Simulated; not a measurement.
# CuO (P1): notebook

Aim: see how the results for CuO move with the level of theory and the settings. Levels: PBEsol+U, r2SCAN. Tasks: band structure.

Program: an electronic-structure code. These are calculated values, not measurements. Logs are shortened: lines on timing, memory, paths and dates and some standing lists are left out, and cuts for length are marked.

## 1. The crystal as given

The typed cell holds 8 atoms: a = 2.900 Å, b = 5.129 Å, c = 5.643 Å, α = 93.94°, β = 101.64°, γ = 97.69°.

## 2. Band structure, PBEsol+U

Contents of input.yaml:

```yaml
crystal:
  lattice:
    - [-2.34185, 1.7113, 0.0]
    - [0.85003, 0.0, -5.05787]
    - [-2.34185, -5.1339, 0.0]
  atoms:
    - { symbol: Cu, position: [0.24799691, 0.00060149, 0.24329664] }
    - { symbol: Cu, position: [0.74799691, 0.00060149, 0.74329664] }
    - { symbol: Cu, position: [0.99799691, 0.50060149, 0.49329664] }
    - { symbol: Cu, position: [0.49799691, 0.50060149, 0.99329664] }
    - { symbol: O, position: [0.70719691, 0.75060149, 0.28409664] }
    - { symbol: O, position: [0.20719691, 0.75060149, 0.78409664] }
    - { symbol: O, position: [0.78879691, 0.25060149, 0.20249664] }
    - { symbol: O, position: [0.30482166, 0.24578955, 0.75612355] }
hamiltonian:
  xc: pbesol
  pseudopotentials: { kind: paw }
  hubbard: { sites: [{ species: Cu, l: d, u_eff: 4.5 }] }
kpoints:
  mp_grid: { grid: [9, 5, 5] }
  band_path:
    path:
      - [[0.0, 0.0, -0.5], [0.0, 0.0, 0.0], [0.0, 0.5, 0.0]]
      - [[0.0, 0.5, -0.5], [0.0, 0.0, 0.0], [0.5, -0.5, 0.0]]
      - [[0.5, -0.5, -0.5], [0.0, 0.0, 0.0], [0.5, 0.0, 0.0]]
      - [[0.5, 0.0, -0.5], [0.0, 0.0, 0.0]]
    npoints: 10
scf:
  occupations: { method: fermi_dirac, width: 0.05 }
  n_extra_bands: 20
output:
  forces: true
  stress: true
  eigenvalues: true
  fatbands: true
```

Potentials or basis: built-in PAW.

The run is started by

```bash
$ dft run input.yaml --threads 4 --pin off --max-ram 11264MiB --backend cpu --events-out ev --progress --plain --runs-dir out
```

Standard output:

```text
Warning: RAYON_NUM_THREADS=4 ignored (pool sized by the plan → 4); use --threads N
Cu: projections on atomic orbitals take those of the free atom [Ne] 3s2 3p6 3d10 4s1, of charge +0.00 (hamiltonian.pseudopotentials.projection_atoms); the dataset's partial waves leave at most 2.0e-6 of an orbital's norm unspanned inside its sphere
O: projections on atomic orbitals take those of the free atom [He] 2s2 2p4, of charge +0.00 (hamiltonian.pseudopotentials.projection_atoms); the dataset's partial waves leave at most 1.9e-8 of an orbital's norm unspanned inside its sphere
scf.n_extra_bands = 20 over 50 filled bands (N_el = 100.0): the run solves 70 bands
Engine: dft, aarch64-unknown-linux-gnu
Pseudopotentials: kind: paw
Pseudopotential: Cu, paw, valence charge 19, recommended cutoff 420 eV (normal), Cu.paw
Pseudopotential: O, paw, valence charge 6, recommended cutoff 420 eV (normal), O.paw
Functional definition: PBEsol
  exchange = pbesol_x
  correlation = pbesol_c
Crystal: 8 atoms, lattice volume = 81.080 Å³
Basis set: ecut = 420 eV, 1581 PW (Γ), exchange–correlation on 40×72×80 points (8 copies of the dense FFT grid, shifted against one another)
Bands: 70, of which v1, the nominal top of the filled ones, is band 50 counted from 1 (49 counted from 0)
Symmetry: 1 space group operations
Space group: P1 (ITA 1), of the structure as read, at distance tolerance 4.3e-5 Å
k-points: 113 of 225 (time reversal used)
Non-local potential: Cu, projectors of the file, l = 0: 3, l = 1: 2, l = 2: 3, l = 3: 1
Non-local potential: O, projectors of the file, l = 0: 2, l = 1: 2, l = 2: 1
PAW form: soft (Blöchl's): semilocal exchange-correlation on the pseudo side does not see the compensation charge
PAW frozen core: Cu, regenerated for the run's functional, and the local potential with it (the file was generated under x = pbe(κ = 0.804, μ = 0.2195149727645171), c = pbe(β = 0.06672455060314922))
PAW frozen core: O, regenerated for the run's functional, and the local potential with it (the file was generated under x = pbe(κ = 0.804, μ = 0.2195149727645171), c = pbe(β = 0.06672455060314922))
PAW one-centre angular grid: Cu, 590 points (default); XC on 64 Gauss nodes
PAW one-centre angular grid: O, 110 points (default); XC on 64 Gauss nodes
Initial density: superposition of atomic densities (chi_scale 0.1, normalization cell, long waves of neutral atoms under a Hubbard term (reshape's long-wave potential 0.07 eV rms, cloud 1.98 Å wide))
Initial wavefunctions: pseudopotential atomic-orbital guess
Functional: x = pbesol(κ = 0.804, μ = 0.12345679012345678), c = pbesol(β = 0.046)
SCF iter   1: F=—  HF=-28588.188697 eV  |F-HF|=—  |Δ(HF+E_count)|=         —  Δρ=8.36e-2  dr2=3.78e0  ethr=3.10e-3  ⟨swp⟩=4.7  Hψ=26665  notcnv=0  defer=302
preconditioner: auto → Kerker (q_TF=auto, 2.825 Å⁻¹)  [metal: Δε(μ)=0.001 eV  Ē_g=16.912 eV  σ=0.050 eV  W_gap=0.01  n_scr=34 (ndim 8)  ℏωp=34.0 eV  f_vac=0.000  D(μ)=3.41/eV (n_scr^D=32)]
SCF iter   2: F=—  HF=-28588.330239 eV  |F-HF|=—  |Δ(HF+E_count)|=   1.42e-1  Δρ=6.58e-2  dr2=1.52e0  ethr=3.10e-3  ⟨swp⟩=2.2  Hψ=12411  notcnv=0  defer=1426
SCF iter   3: F=—  HF=-28588.372489 eV  |F-HF|=—  |Δ(HF+E_count)|=   4.22e-2  Δρ=3.41e-2  dr2=5.87e-1  ethr=1.52e-3  ⟨swp⟩=2.0  Hψ=12827  notcnv=0  defer=1426
SCF iter   4: F=—  HF=-28588.663446 eV  |F-HF|=—  |Δ(HF+E_count)|=   2.91e-1  Δρ=4.66e-2  dr2=1.11e0  ethr=5.87e-4  ⟨swp⟩=2.0  Hψ=12973  notcnv=0  defer=1426
SCF iter   5: F=—  HF=-28588.603843 eV  |F-HF|=—  |Δ(HF+E_count)|=   5.96e-2  Δρ=1.82e-2  dr2=1.61e-1  ethr=5.87e-4  ⟨swp⟩=2.0  Hψ=12250  notcnv=0  defer=1423
SCF iter   6: F=—  HF=-28588.584762 eV  |F-HF|=—  |Δ(HF+E_count)|=   1.91e-2  Δρ=1.23e-2  dr2=9.32e-2  ethr=1.61e-4  ⟨swp⟩=2.0  Hψ=9939  notcnv=0  defer=1423
SCF iter   7: F=—  HF=-28588.576717 eV  |F-HF|=—  |Δ(HF+E_count)|=   8.04e-3  Δρ=5.51e-3  dr2=1.65e-2  ethr=9.32e-5  ⟨swp⟩=2.9  Hψ=9876  notcnv=0  defer=1423
SCF iter   8: F=—  HF=-28588.576600 eV  |F-HF|=—  |Δ(HF+E_count)|=   1.17e-4  Δρ=2.17e-3  dr2=2.49e-3  ethr=1.65e-5  ⟨swp⟩=2.4  Hψ=9596  notcnv=0  defer=1423
SCF iter   9: F=—  HF=-28588.576821 eV  |F-HF|=—  |Δ(HF+E_count)|=   2.21e-4  Δρ=1.67e-3  dr2=2.06e-3  ethr=2.49e-6  ⟨swp⟩=2.0  Hψ=9362  notcnv=0  defer=1423
SCF iter  10: F=—  HF=-28588.576740 eV  |F-HF|=—  |Δ(HF+E_count)|=   8.14e-5  Δρ=6.41e-4  dr2=4.78e-4  ethr=2.06e-6  ⟨swp⟩=1.0  Hψ=6788  notcnv=0  defer=1423
SCF iter  11: F=—  HF=-28588.576746 eV  |F-HF|=—  |Δ(HF+E_count)|=   6.48e-6  Δρ=6.42e-4  dr2=4.18e-4  ethr=4.78e-7  ⟨swp⟩=1.0  Hψ=6626  notcnv=0  defer=1423
SCF iter  12: F=—  HF=-28588.576718 eV  |F-HF|=—  |Δ(HF+E_count)|=   2.85e-5  Δρ=3.07e-4  dr2=8.41e-5  ethr=4.18e-7  ⟨swp⟩=2.1  Hψ=8720  notcnv=0  defer=1423
SCF iter  13: F=—  HF=-28588.576700 eV  |F-HF|=—  |Δ(HF+E_count)|=   1.74e-5  Δρ=1.74e-4  dr2=4.34e-5  ethr=8.41e-8  ⟨swp⟩=2.7  Hψ=10127  notcnv=0  defer=1423
SCF iter  14: F=—  HF=-28588.576700 eV  |F-HF|=—  |Δ(HF+E_count)|=   1.30e-7  Δρ=2.16e-4  dr2=2.67e-5  ethr=4.34e-8  ⟨swp⟩=2.5  Hψ=9414  notcnv=0  defer=1423
SCF iter  15: F=—  HF=-28588.576698 eV  |F-HF|=—  |Δ(HF+E_count)|=   1.92e-6  Δρ=1.10e-4  dr2=7.24e-6  ethr=2.67e-8  ⟨swp⟩=1.0  Hψ=6562  notcnv=0  defer=1423
SCF iter  16: F=—  HF=-28588.576698 eV  |F-HF|=—  |Δ(HF+E_count)|=   3.19e-7  Δρ=8.48e-5  dr2=4.56e-6  ethr=7.24e-9  ⟨swp⟩=2.4  Hψ=9582  notcnv=0  defer=1423
SCF iter  17: F=—  HF=-28588.576698 eV  |F-HF|=—  |Δ(HF+E_count)|=   2.51e-7  Δρ=3.41e-5  dr2=8.47e-7  ethr=4.56e-9  ⟨swp⟩=1.0  Hψ=6501  notcnv=0  defer=1423
SCF iter  18: F=—  HF=-28588.576698 eV  |F-HF|=—  |Δ(HF+E_count)|=   9.64e-8  Δρ=4.50e-5  dr2=1.28e-6  ethr=8.47e-10  ⟨swp⟩=1.0  Hψ=6487  notcnv=0  defer=1423
SCF iter  19: F=—  HF=-28588.576698 eV  |F-HF|=—  |Δ(HF+E_count)|=   3.33e-8  Δρ=2.81e-5  dr2=5.39e-7  ethr=8.47e-10  ⟨swp⟩=2.5  Hψ=9534  notcnv=0  defer=1423
SCF iter  20: F=-28588.576698 eV  HF=-28588.576698 eV  |F-HF|=1.54e-9  |Δ(HF+E_count)|=   5.19e-8  Δρ=4.77e-6  dr2=2.19e-8  ethr=1.00e-10  ⟨swp⟩=8.1  Hψ=38671  notcnv=0
SCF 1 converged in 20 iterations: F = -28588.576698 eV  dr2 = 2.19e-8
NSCF: frozen V_eff on 74 k-points
SCF converged after 20 iterations
Free energy (F): -28588.576698 eV
Harris-Foulkes:  -28588.576698 eV  (|F-HF|=1.54e-9)
Internal energy: -28588.544432 eV  (E = F + TS)
E sigma→0 (E₀):  -28588.560565 eV
Entropy (-TS):   -0.032265 eV (-4.033 meV/atom)
Fermi energy:    11.580855 eV
--- Per-component energies (eV) ---
  E_band       = -1773.347697
  E_kinetic    = 1887.609864
  E_local      = -19428.463887  (includes V_loc(G=0)·N_el)
  E_nonlocal   = 1782.480364
  E_hartree    = 8423.751775
  E_xc         = -640.574620
  E_vxc        = -826.484105  (∫ρ·V_xc dr)
  E_hubbard    = 3.675358  (on-site DFT+U / exact-exchange correction)
  E_vhub       = -78.169876  (the Hubbard potential's part of the band-sum identity)
  E_paw        = -7124.290872  (= ΣΔE_a)
  E_vpaw       = -1957.834658  (= ΣTr[D̂ρ^β])
  E_aug_tail   = 0.010821  (compensation charges beyond the density's cutoff)
  E_ewald      = -13493.709196
  E_core_change = 0.965960  (= ΣΔE_core)
  E_smearing   = -0.032265  (= −TS)
  E_closure    = 0.000000  (closes the sum)
  Σ components = -28588.576698   (vs F -28588.576698, Δ=0.00e0)
--- Forces (eV/Å), atoms counted from 1 ---
  atom   1  Cu    -0.00451769     0.06927331    -0.01641369
  atom   2  Cu    -0.16362483    -0.52473564     0.40980182
  atom   3  Cu    -0.43414619    -0.25025677     0.41010873
  atom   4  Cu    -1.11474829    -1.36047039    -1.55810215
  atom   5  O      0.20965759     0.36131485    -0.17260539
  atom   6  O      0.13350911     0.42508587     0.18961735
  atom   7  O     -0.27870429    -0.57217403     0.01761356
  atom   8  O      1.65257033     1.85196686     0.71998070
  max |Σ_I F_I| component: 4.28e-6 eV/Å
--- Stress (GPa, compression-positive) ---
        1.581667       1.234662       2.070914
        1.234662       3.397880       2.511658
        2.070915       2.511658       2.913862
  P = ⅓ Tr σ = 2.6311 GPa (26.311 kbar)
--- Band table (eV; the first three rows and the last of 113) ---
  k-point 0: bands = ["-100.0413", "-99.7755", "-99.7186", "-99.3623", "-57.8308", "-57.6698", "-57.4739", "-57.4489", "-57.4009", "-57.3833", "-57.2371", "-57.0456", "-57.0255", "-56.9935", "-56.9724", "-56.7160", "-8.1160", "-7.2923", "-6.6830", "-6.4707", "3.1878", "4.2100", "4.4610", "5.4727", "5.6714", "6.0064", "6.1202", "6.4322", "6.8756", "7.0310", "7.2535", "7.4291", "7.5548", "7.7187", "7.8507", "7.8689", "7.9331", "8.0591", "8.1642", "8.2281", "8.5586", "8.8139", "8.8452", "9.0326", "9.1539", "9.3292", "9.5514", "9.7590", "11.7257", "11.8626", "11.9705", "12.6036", "13.5317", "16.5142", "17.6660", "18.2544", "19.2034", "20.1543", "23.1773", "23.2860", "24.8011", "25.7140", "27.0198", "27.7510", "28.1762", "28.5632", "28.6698", "29.0227", "30.1137", "30.7815"]
  k-point 1: bands = ["-100.0411", "-99.7753", "-99.7184", "-99.3622", "-57.8308", "-57.6698", "-57.4739", "-57.4490", "-57.4009", "-57.3833", "-57.2371", "-57.0457", "-57.0252", "-56.9939", "-56.9724", "-56.7160", "-8.0554", "-7.3685", "-6.6698", "-6.4864", "3.2919", "4.2188", "4.5734", "5.4864", "5.6774", "5.9775", "6.1167", "6.4724", "6.7667", "7.0687", "7.2103", "7.3683", "7.5407", "7.6748", "7.7423", "7.8705", "7.9248", "8.0109", "8.1501", "8.2318", "8.5501", "8.7548", "8.9150", "9.0200", "9.1910", "9.2549", "9.5899", "9.7216", "11.6205", "11.7987", "12.0328", "12.5198", "13.9453", "16.7230", "17.4157", "18.4304", "19.7965", "20.0624", "22.1447", "24.0381", "24.6135", "25.2644", "26.9485", "27.4661", "27.9636", "28.6053", "28.9691", "29.3237", "29.8336", "30.5426"]
  k-point 2: bands = ["-100.0409", "-99.7751", "-99.7182", "-99.3620", "-57.8308", "-57.6698", "-57.4739", "-57.4490", "-57.4009", "-57.3834", "-57.2371", "-57.0457", "-57.0247", "-56.9945", "-56.9725", "-56.7160", "-7.9133", "-7.5341", "-6.6437", "-6.5178", "3.5477", "4.0093", "5.0645", "5.5269", "5.7010", "5.9170", "6.0957", "6.1962", "6.5669", "7.1816", "7.2101", "7.2943", "7.5156", "7.6013", "7.7431", "7.8441", "7.8724", "7.9587", "8.0816", "8.2391", "8.5130", "8.6648", "8.8122", "9.1395", "9.2561", "9.3099", "9.5631", "9.6783", "11.4436", "11.6918", "12.1297", "12.3957", "14.8877", "16.0908", "17.8613", "19.2794", "19.3960", "20.9235", "21.2557", "22.9661", "24.7426", "25.9856", "26.1073", "27.2633", "27.7949", "28.4124", "28.9580", "29.2510", "30.2165", "30.6512"]
  k-point 112: bands = ["-100.0405", "-99.7744", "-99.7176", "-99.3614", "-57.8300", "-57.6710", "-57.4867", "-57.4487", "-57.4147", "-57.3817", "-57.2463", "-57.0449", "-57.0240", "-56.9932", "-56.9734", "-56.7257", "-7.3031", "-6.7845", "-6.5737", "-6.4890", "4.2301", "4.4506", "4.7332", "5.0326", "5.3802", "5.5108", "5.7384", "6.0956", "6.2449", "6.5487", "6.7968", "7.1537", "7.5213", "7.7115", "7.8827", "7.9269", "7.9682", "8.0349", "8.1429", "8.3436", "8.4363", "8.5990", "8.7220", "8.9528", "9.1843", "9.4320", "9.6564", "9.8174", "10.3617", "11.2706", "12.0830", "12.4515", "16.2800", "16.9858", "18.2328", "18.6769", "19.5948", "20.4256", "21.4098", "22.5079", "22.9176", "23.5786", "24.9983", "25.9489", "26.1516", "26.9300", "27.7128", "28.8530", "29.7432", "30.2383"]
Occupation matrices written to <dir>
```

Wall time 37 s (4 threads of Arm Neoverse V2, shared host); peak memory 0.89 GiB.

What came out:

```yaml
Free_energy: -28588.5767 eV
Pressure: 2.6 GPa
Largest_force: 2.584 eV/Å
Band_gap_on_the_k_mesh: none (metal or under the smearing width)
```

Forces on the atoms (eV/Å):
```
Cu  -0.005  0.069 -0.016
Cu  -0.164 -0.525  0.410
Cu  -0.434 -0.250  0.410
Cu  -1.115 -1.360 -1.558
O    0.210  0.361 -0.173
O    0.134  0.425  0.190
O   -0.279 -0.572  0.018
O    1.653  1.852  0.720
```

Stress tensor (GPa, compression positive):
```
1.58 1.23 2.07
1.23 3.40 2.51
2.07 2.51 2.91
```

Levels at the corners of the path, in eV from the Fermi level:
| point | band 46 | band 47 | band 48 | band 49 | band 50 | band 51 | band 52 | band 53 |
| --- | --- | --- | --- | --- | --- | --- | --- | --- |
| X | -2.16 | -2.11 | -1.89 | -0.17 | 0.09 | 0.57 | 0.79 | 3.67 |
| Γ | -2.25 | -2.03 | -1.82 | 0.14 | 0.28 | 0.39 | 1.02 | 1.95 |
| Y | -2.35 | -1.84 | -1.74 | -0.21 | 0.28 | 0.37 | 0.81 | 3.99 |
| L | -2.02 | -1.95 | -1.83 | -1.07 | -0.89 | 0.50 | 0.63 | 4.79 |
| Γ | -2.25 | -2.03 | -1.82 | 0.14 | 0.28 | 0.39 | 1.02 | 1.95 |
| Z | -2.36 | -2.15 | -1.90 | -0.58 | -0.32 | -0.15 | 0.08 | 5.34 |
| N | -2.36 | -1.93 | -1.76 | -0.50 | -0.42 | -0.13 | 0.71 | 5.07 |
| Γ | -2.25 | -2.03 | -1.82 | 0.14 | 0.28 | 0.39 | 1.02 | 1.95 |
| M | -2.51 | -1.77 | -1.59 | -1.06 | -0.92 | 0.60 | 1.04 | 5.13 |
| R | -2.03 | -1.98 | -1.71 | -1.03 | -0.02 | 0.41 | 1.24 | 3.56 |
| Γ | -2.25 | -2.03 | -1.82 | 0.14 | 0.28 | 0.39 | 1.02 | 1.95 |

Eigenvalues of the final occupation matrices:
```tsv
site	spin	trace	eigenvalues
site 1	1	4.75	0.79 0.97 0.99 1.00 1.00
site 2	1	4.74	0.78 0.97 0.99 1.00 1.00
site 3	1	4.78	0.82 0.98 0.99 1.00 1.00
site 4	1	4.72	0.77 0.98 0.99 0.99 1.00
```

Caveat: the pressure holds a Pulay correction of +0.8 GPa for the finite cutoff; the run has no spin polarisation; U without spin polarisation on a metal has little footing; the PAW data sets come from PBE, with cores solved anew for the run's functional, which leaves a small shift of forces and pressure; forces of over 1 eV/Å show positions far from the minimum, so gaps and moduli don't describe the material at rest.

## 3. Band structure, r2SCAN

Changes to input.yaml since step 2:

```diff
@@ -15,5 +15,4 @@
 hamiltonian:
-  xc: pbesol
+  xc: r2scan
   pseudopotentials: { kind: paw }
-  hubbard: { sites: [{ species: Cu, l: d, u_eff: 4.5 }] }
 kpoints:
@@ -34,2 +33,6 @@
   eigenvalues: true
-  fatbands: true
+  fatbands: false
+  write_density: true
+  write_potential: true
+  elf: true
+  volumetric_format: npy
```

Potentials or basis: built-in PAW.

The run is started by

```bash
$ dft run input.yaml --threads 4 --pin off --max-ram 11264MiB --backend cpu --events-out ev --progress --plain --runs-dir out
```

Wall time 63 s (4 threads of Arm Neoverse V2, shared host); peak memory 1 GiB.

Results (log left out):

| Quantity | Value |
| --- | --- |
| Free energy | -28794.0459 eV |
| Pressure | 1.9 GPa |
| Largest force | 2.584 eV/Å |
| Band gap on the k mesh | none (metal or under the smearing width) |

Forces in eV/Å, atoms in the order of the input:
```
Cu  -0.018  0.089 -0.024
Cu  -0.206 -0.552  0.364
Cu  -0.349 -0.203  0.349
Cu  -1.048 -1.311 -1.463
O    0.166  0.360 -0.175
O    0.161  0.490  0.259
O   -0.394 -0.704  0.005
O    1.689  1.831  0.685
```

Stress tensor (GPa, compression positive):
```
0.41 1.35 2.08
1.35 3.02 2.26
2.08 2.26 2.34
```

Levels at the corners of the path, in eV from the Fermi level:
```
point  band 47  band 48  band 49  band 50  band 51  band 52
    X    -1.82    -1.74    -0.17     0.05     0.53     0.75
    Γ    -1.67    -1.60     0.08     0.22     0.33     0.99
    Y    -1.70    -1.60    -0.15     0.22     0.31     0.78
    L    -1.71    -1.60    -0.91    -0.78     0.46     0.59
    Γ    -1.67    -1.60     0.08     0.22     0.33     0.99
    Z    -1.75    -1.46    -0.48    -0.26    -0.11     0.11
    N    -1.53    -1.44    -0.44    -0.36    -0.08     0.67
    Γ    -1.67    -1.60     0.08     0.22     0.33     0.99
    M    -1.48    -1.26    -0.99    -0.80     0.55     0.98
    R    -1.58    -1.37    -0.84    -0.08     0.36     1.19
    Γ    -1.67    -1.60     0.08     0.22     0.33     0.99
```

Caveat: the run has no spin polarisation; semilocal functionals often make such compounds metallic where correlation or magnetic order opens a gap, which also shifts bond lengths; the PAW data sets come from PBE, with cores solved anew for the run's functional, which leaves a small shift of forces and pressure; forces of over 1 eV/Å show positions far from the minimum, so gaps and moduli don't describe the material at rest.
